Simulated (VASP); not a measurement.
# BeTe: thermal conductivity by swapped velocities (Müller-Plathe)

BeTe, F-43m (no. 216), 448 atoms in the cell. PBE, reverse non-equilibrium molecular dynamics; PAW potentials Te, Be (PBE set).

Ensemble: NVE with velocity swaps; Target temperature (K): 400; Forces from: machine-learned force field; Force field trained on: 32 atoms, 2x2x2 mesh.

## Input

INCAR.step1:
```
ML_LMLFF = True
ML_MODE = run
IBRION = 0
ISYM = 0
ML_OUTBLOCK = 10
TEBEG = 400
TEEND = 400
MDALGO = 3
LANGEVIN_GAMMA = 10 10
ISIF = 2
NSW = 4000
POTIM = 1.0
RANDOM_SEED = 175061 0 0
```

INCAR.step2:
```
ML_LMLFF = True
ML_MODE = run
IBRION = 0
ISYM = 0
ML_OUTBLOCK = 200
TEBEG = 400
TEEND = 400
MDALGO = 1
ANDERSEN_PROB = 0.0
ISIF = 2
NSW = 120000
POTIM = 1.0
RANDOM_SEED = 175061 0 0
FMP_ACTIVE = .TRUE. .TRUE.
FMP_DIRECTION = 3
FMP_SNUMBER = 12
FMP_SWAPNUM = 1
FMP_PERIOD = 200
```

KPOINTS:
```
k-points
0
Gamma
  1 1 1
```

POSCAR.step1:
```
BeTe
1.0
   11.0800000000      0.0000000000      0.0000000000
    0.0000000000     11.0800000000      0.0000000000
    0.0000000000      0.0000000000     77.5600000000
Te Be
224 224
Direct
    0.1250000000      0.1250000000      0.0178571429
    0.1250000000      0.1250000000      0.0892857143
    0.1250000000      0.1250000000      0.1607142857
    0.1250000000      0.1250000000      0.2321428571
    0.1250000000      0.1250000000      0.3035714286
    0.1250000000      0.1250000000      0.3750000000
    0.1250000000      0.1250000000      0.4464285714
    0.1250000000      0.1250000000      0.5178571429
    0.1250000000      0.1250000000      0.5892857143
    0.1250000000      0.1250000000      0.6607142857
    0.1250000000      0.1250000000      0.7321428571
    0.1250000000      0.1250000000      0.8035714286
    0.1250000000      0.1250000000      0.8750000000
    0.1250000000      0.1250000000      0.9464285714
    0.1250000000      0.6250000000      0.0178571429
    0.1250000000      0.6250000000      0.0892857143
    0.1250000000      0.6250000000      0.1607142857
    0.1250000000      0.6250000000      0.2321428571
    0.1250000000      0.6250000000      0.3035714286
    0.1250000000      0.6250000000      0.3750000000
    0.1250000000      0.6250000000      0.4464285714
    0.1250000000      0.6250000000      0.5178571429
    0.1250000000      0.6250000000      0.5892857143
    0.1250000000      0.6250000000      0.6607142857
    0.1250000000      0.6250000000      0.7321428571
    0.1250000000      0.6250000000      0.8035714286
    0.1250000000      0.6250000000      0.8750000000
    0.1250000000      0.6250000000      0.9464285714
    0.6250000000      0.1250000000      0.0178571429
    0.6250000000      0.1250000000      0.0892857143
    0.6250000000      0.1250000000      0.1607142857
    0.6250000000      0.1250000000      0.2321428571
    0.6250000000      0.1250000000      0.3035714286
    0.6250000000      0.1250000000      0.3750000000
    0.6250000000      0.1250000000      0.4464285714
    0.6250000000      0.1250000000      0.5178571429
    0.6250000000      0.1250000000      0.5892857143
    0.6250000000      0.1250000000      0.6607142857
    0.6250000000      0.1250000000      0.7321428571
    0.6250000000      0.1250000000      0.8035714286
    0.6250000000      0.1250000000      0.8750000000
    0.6250000000      0.1250000000      0.9464285714
    0.6250000000      0.6250000000      0.0178571429
    0.6250000000      0.6250000000      0.0892857143
    0.6250000000      0.6250000000      0.1607142857
    0.6250000000      0.6250000000      0.2321428571
    0.6250000000      0.6250000000      0.3035714286
    0.6250000000      0.6250000000      0.3750000000
    0.6250000000      0.6250000000      0.4464285714
    0.6250000000      0.6250000000      0.5178571429
    0.6250000000      0.6250000000      0.5892857143
    0.6250000000      0.6250000000      0.6607142857
    0.6250000000      0.6250000000      0.7321428571
    0.6250000000      0.6250000000      0.8035714286
    0.6250000000      0.6250000000      0.8750000000
    0.6250000000      0.6250000000      0.9464285714
    0.1250000000      0.3750000000      0.0535714286
    0.1250000000      0.3750000000      0.1250000000
    0.1250000000      0.3750000000      0.1964285714
    0.1250000000      0.3750000000      0.2678571429
    0.1250000000      0.3750000000      0.3392857143
    0.1250000000      0.3750000000      0.4107142857
    0.1250000000      0.3750000000      0.4821428571
    0.1250000000      0.3750000000      0.5535714286
    0.1250000000      0.3750000000      0.6250000000
    0.1250000000      0.3750000000      0.6964285714
    0.1250000000      0.3750000000      0.7678571429
    0.1250000000      0.3750000000      0.8392857143
    0.1250000000      0.3750000000      0.9107142857
[... 327 lines left out ...]
    0.2500000000      0.2500000000      0.2857142857
    0.2500000000      0.2500000000      0.3571428571
    0.2500000000      0.2500000000      0.4285714286
    0.2500000000      0.2500000000      0.5000000000
    0.2500000000      0.2500000000      0.5714285714
    0.2500000000      0.2500000000      0.6428571429
    0.2500000000      0.2500000000      0.7142857143
    0.2500000000      0.2500000000      0.7857142857
    0.2500000000      0.2500000000      0.8571428571
    0.2500000000      0.2500000000      0.9285714286
    0.2500000000      0.7500000000      0.0000000000
    0.2500000000      0.7500000000      0.0714285714
    0.2500000000      0.7500000000      0.1428571429
    0.2500000000      0.7500000000      0.2142857143
    0.2500000000      0.7500000000      0.2857142857
    0.2500000000      0.7500000000      0.3571428571
    0.2500000000      0.7500000000      0.4285714286
    0.2500000000      0.7500000000      0.5000000000
    0.2500000000      0.7500000000      0.5714285714
    0.2500000000      0.7500000000      0.6428571429
    0.2500000000      0.7500000000      0.7142857143
    0.2500000000      0.7500000000      0.7857142857
    0.2500000000      0.7500000000      0.8571428571
    0.2500000000      0.7500000000      0.9285714286
    0.7500000000      0.2500000000      0.0000000000
    0.7500000000      0.2500000000      0.0714285714
    0.7500000000      0.2500000000      0.1428571429
    0.7500000000      0.2500000000      0.2142857143
    0.7500000000      0.2500000000      0.2857142857
    0.7500000000      0.2500000000      0.3571428571
    0.7500000000      0.2500000000      0.4285714286
    0.7500000000      0.2500000000      0.5000000000
    0.7500000000      0.2500000000      0.5714285714
    0.7500000000      0.2500000000      0.6428571429
    0.7500000000      0.2500000000      0.7142857143
    0.7500000000      0.2500000000      0.7857142857
    0.7500000000      0.2500000000      0.8571428571
    0.7500000000      0.2500000000      0.9285714286
    0.7500000000      0.7500000000      0.0000000000
    0.7500000000      0.7500000000      0.0714285714
    0.7500000000      0.7500000000      0.1428571429
    0.7500000000      0.7500000000      0.2142857143
    0.7500000000      0.7500000000      0.2857142857
    0.7500000000      0.7500000000      0.3571428571
    0.7500000000      0.7500000000      0.4285714286
    0.7500000000      0.7500000000      0.5000000000
    0.7500000000      0.7500000000      0.5714285714
    0.7500000000      0.7500000000      0.6428571429
    0.7500000000      0.7500000000      0.7142857143
    0.7500000000      0.7500000000      0.7857142857
    0.7500000000      0.7500000000      0.8571428571
    0.7500000000      0.7500000000      0.9285714286
```

Commands (each step's output is kept before the next begins):
```
cat potpaw_PBE.64/Te/POTCAR potpaw_PBE.64/Be/POTCAR > POTCAR
cp ../ML_FF ML_FF
cp INCAR.step1 INCAR
cp POSCAR.step1 POSCAR
mpirun -np 8 vasp_std > vasp.out
cp CONTCAR POSCAR
cp ../ML_FF ML_FF
cp INCAR.step2 INCAR
mpirun -np 8 vasp_std > vasp.out
```

## Result

- Thermal conductivity (W/(m K)): 1.67
- Temperature gradient (K/Å): 2.82
- Heat flux (W/m²): 4.7e10
- Energy moved per swap (eV): 0.144
- Length of the cell (Å): 77.6
- Mean temperature (K): 399

Temperature along the cell:

| Slab | Temperature (K) | Atoms |
|---|---|---|
| 1 | 335 | 35.3 |
| 2 | 365 | 40.0 |
| 3 | 380 | 37.1 |
| 4 | 401 | 34.9 |
| 5 | 398 | 40.0 |
| 6 | 437 | 36.9 |
| 7 | 473 | 35.1 |
| 8 | 440 | 40.0 |
| 9 | 417 | 36.4 |
| 10 | 399 | 35.6 |
| 11 | 380 | 40.0 |
| 12 | 357 | 36.7 |

REPORT:
```
MDALGO =   1
         ANDERSEN_PROB =  0.00000000
           FMP_SNUMBER =   12
         FMP_DIRECTION =  3
            FMP_PERIOD =     200
           FMP_SWAPNUM =     1
            FMP_ACTIVE =  T T
               SCALING =       0
                 CNEXP =     9.000   14.000
           RANDOM_SEED =            175061                0                0

   original number of atomic DOF:       1341
   number of independent constraints:      0
   number of active DOF:                1341

========================================
         MD step No.     200
========================================

  >Mueller_Plathe_Method
   tat>        1       1   330.753
   tat>        2       2   173.765
   tat>        3       2   166.586
   tat>        4       3    82.497
   tat>        5       4   277.859
   tat>        6       5   226.817
   tat>        7       6   649.029
   tat>        8       7   187.326
   tat>        9       8  1321.260
   tat>       10       8   176.770
   tat>       11       9   272.147
   tat>       12      10   245.383
   tat>       13      11   384.436
   tat>       14      12   613.351
   tat>       15       1   359.670
   tat>       16       2   268.056
[... left out ...]
   tat>       44       2   427.671
   tat>       45       2   925.931
   tat>       46       3   405.559
   tat>       47       4    63.401
   tat>       48       5    15.094
   tat>       49       6   876.708
   tat>       50       7   529.154
   tat>       51       8  1045.072
   tat>       52       8    67.248
   tat>       53       9   273.063
   tat>       54      10   366.027
   tat>       55      11   207.935
   tat>       56      12   252.928
   tat>       57       1    90.419
   tat>       58       2   172.072
   tat>       59       3    24.554
   tat>       60       4   121.373
   tat>       61       5   181.610
   tat>       62       5   328.146
   tat>       63       6   116.671
   tat>       64       7   291.715
   tat>       65       8   506.033
   tat>       66       9   554.754
   tat>       67      10   680.228
   tat>       68
```

REPORT.step1:
```
MDALGO =   3
        LANGEVIN_GAMMA =    10.000   10.000
               SCALING =       0
                 CNEXP =     9.000   14.000
           RANDOM_SEED =            175061                0                0

   original number of atomic DOF:       1344
   number of independent constraints:      0
   number of active DOF:                1344

  Atomic velocities initialized by STEP_tb

========================================
         MD step No.      10
========================================

  >Energies
                    E_tot             E_pot             E_kin               EPS                ES
   e_b>   -0.16792383E+04   -0.16953823E+04    0.16144049E+02    0.00000000E+00    0.00000000E+00

  >Temperature
               T_sim     T_inst
   tmprt>    400.000    278.784

           RANDOM_SEED =            175061            29568                0

[... steps left out ...]

========================================
         MD step No.    4000
========================================

  >Energies
                    E_tot             E_pot             E_kin               EPS                ES
   e_b>   -0.16556490E+04   -0.16781711E+04    0.22522171E+02    0.00000000E+00    0.00000000E+00

  >Temperature
               T_sim     T_inst
   tmprt>    400.000    388.925

           RANDOM_SEED =            175061           754689               10
```

OSZICAR:
```
200 T=   388. E= -.16556286E+04 F= -.16780558E+04 E0= -.16780558E+04  EK= 0.22427E+02 SP= 0.00E+00 SK= 0.00E+00
    400 T=   388. E= -.16556291E+04 F= -.16780370E+04 E0= -.16780370E+04  EK= 0.22408E+02 SP= 0.00E+00 SK= 0.00E+00
    600 T=   392. E= -.16556311E+04 F= -.16782871E+04 E0= -.16782871E+04  EK= 0.22656E+02 SP= 0.00E+00 SK= 0.00E+00
    800 T=   420. E= -.16556297E+04 F= -.16798713E+04 E0= -.16798713E+04  EK= 0.24242E+02 SP= 0.00E+00 SK= 0.00E+00
   1000 T=   380. E= -.16556264E+04 F= -.16775589E+04 E0= -.16775589E+04  EK= 0.21933E+02 SP= 0.00E+00 SK= 0.00E+00
   1200 T=   395. E= -.16556312E+04 F= -.16784526E+04 E0= -.16784526E+04  EK= 0.22821E+02 SP= 0.00E+00 SK= 0.00E+00
   1400 T=   394. E= -.16556283E+04 F= -.16783737E+04 E0= -.16783737E+04  EK= 0.22745E+02 SP= 0.00E+00 SK= 0.00E+00
   1600 T=   397. E= -.16556330E+04 F= -.16785506E+04 E0= -.16785506E+04  EK= 0.22918E+02 SP= 0.00E+00 SK= 0.00E+00
   1800 T=   396. E= -.16556344E+04 F= -.16785352E+04 E0= -.16785352E+04  EK= 0.22901E+02 SP= 0.00E+00 SK= 0.00E+00
   2000 T=   390. E= -.16556292E+04 F= -.16781878E+04 E0= -.16781878E+04  EK= 0.22559E+02 SP= 0.00E+00 SK= 0.00E+00
[... left out ...]
 101600 T=   408. E= -.16556322E+04 F= -.16792254E+04 E0= -.16792254E+04  EK= 0.23593E+02 SP= 0.00E+00 SK= 0.00E+00
 104600 T=   408. E= -.16556363E+04 F= -.16792227E+04 E0= -.16792227E+04  EK= 0.23586E+02 SP= 0.00E+00 SK= 0.00E+00
 107800 T=   395. E= -.16556443E+04 F= -.16784760E+04 E0= -.16784760E+04  EK= 0.22832E+02 SP= 0.00E+00 SK= 0.00E+00
 110800 T=   393. E= -.16556336E+04 F= -.16783531E+04 E0= -.16783531E+04  EK= 0.22719E+02 SP= 0.00E+00 SK= 0.00E+00
 113800 T=   389. E= -.16556310E+04 F= -.16780857E+04 E0= -.16780857E+04  EK= 0.22455E+02 SP= 0.00E+00 SK= 0.00E+00
 117000 T=   400. E= -.16556316E+04 F= -.16787224E+04 E0= -.16787224E+04  EK= 0.23091E+02 SP= 0.00E+00 SK= 0.00E+00
 120000 T=   401. E= -.16556231E+04 F= -.16787908E+04 E0= -.16787908E+04  EK= 0.23168E+02 SP= 0.00E+00 SK= 0.00E+00
```

OSZICAR.step1:
```
10 T=   279. E= -.16792383E+04 F= -.16953823E+04 E0= -.16953823E+04  EK= 0.16144E+02 SP= 0.00E+00 SK= 0.00E+00
     20 T=   215. E= -.16769506E+04 F= -.16894071E+04 E0= -.16894071E+04  EK= 0.12457E+02 SP= 0.00E+00 SK= 0.00E+00
     30 T=   314. E= -.16750436E+04 F= -.16932442E+04 E0= -.16932442E+04  EK= 0.18201E+02 SP= 0.00E+00 SK= 0.00E+00
     40 T=   298. E= -.16739265E+04 F= -.16911633E+04 E0= -.16911633E+04  EK= 0.17237E+02 SP= 0.00E+00 SK= 0.00E+00
     50 T=   216. E= -.16718505E+04 F= -.16843511E+04 E0= -.16843511E+04  EK= 0.12501E+02 SP= 0.00E+00 SK= 0.00E+00
     60 T=   247. E= -.16697529E+04 F= -.16840333E+04 E0= -.16840333E+04  EK= 0.14280E+02 SP= 0.00E+00 SK= 0.00E+00
     70 T=   297. E= -.16685784E+04 F= -.16857568E+04 E0= -.16857568E+04  EK= 0.17178E+02 SP= 0.00E+00 SK= 0.00E+00
     80 T=   283. E= -.16668492E+04 F= -.16832638E+04 E0= -.16832638E+04  EK= 0.16415E+02 SP= 0.00E+00 SK= 0.00E+00
     90 T=   272. E= -.16657918E+04 F= -.16815427E+04 E0= -.16815427E+04  EK= 0.15751E+02 SP= 0.00E+00 SK= 0.00E+00
    100 T=   315. E= -.16649809E+04 F= -.16832218E+04 E0= -.16832218E+04  EK= 0.18241E+02 SP= 0.00E+00 SK= 0.00E+00
[... left out ...]
   3390 T=   390. E= -.16545188E+04 F= -.16771179E+04 E0= -.16771179E+04  EK= 0.22599E+02 SP= 0.00E+00 SK= 0.00E+00
   3490 T=   400. E= -.16561661E+04 F= -.16793370E+04 E0= -.16793370E+04  EK= 0.23171E+02 SP= 0.00E+00 SK= 0.00E+00
   3590 T=   389. E= -.16586523E+04 F= -.16811516E+04 E0= -.16811516E+04  EK= 0.22499E+02 SP= 0.00E+00 SK= 0.00E+00
   3690 T=   389. E= -.16558149E+04 F= -.16783379E+04 E0= -.16783379E+04  EK= 0.22523E+02 SP= 0.00E+00 SK= 0.00E+00
   3800 T=   404. E= -.16556257E+04 F= -.16790081E+04 E0= -.16790081E+04  EK= 0.23382E+02 SP= 0.00E+00 SK= 0.00E+00
   3900 T=   418. E= -.16566800E+04 F= -.16808686E+04 E0= -.16808686E+04  EK= 0.24189E+02 SP= 0.00E+00 SK= 0.00E+00
   4000 T=   389. E= -.16556490E+04 F= -.16781711E+04 E0= -.16781711E+04  EK= 0.22522E+02 SP= 0.00E+00 SK= 0.00E+00
```

Limits: the forces come from a machine-learned force field (ML_FF) trained on 32 atoms, 2x2x2 mesh in a run that isn't shown, not from a calculation at each step; phonons with free paths longer than the cell are missing, so the conductivity lies far below the bulk's, by a factor of ten to a hundred and more in good conductors, and single runs scatter by up to a third; cells of several lengths, 1/conductivity against 1/length, lead to the bulk value.

VASP 6.6.1 took 604 s on 8 cores (Intel Xeon 6975P-C (Granite Rapids)), a shared host.
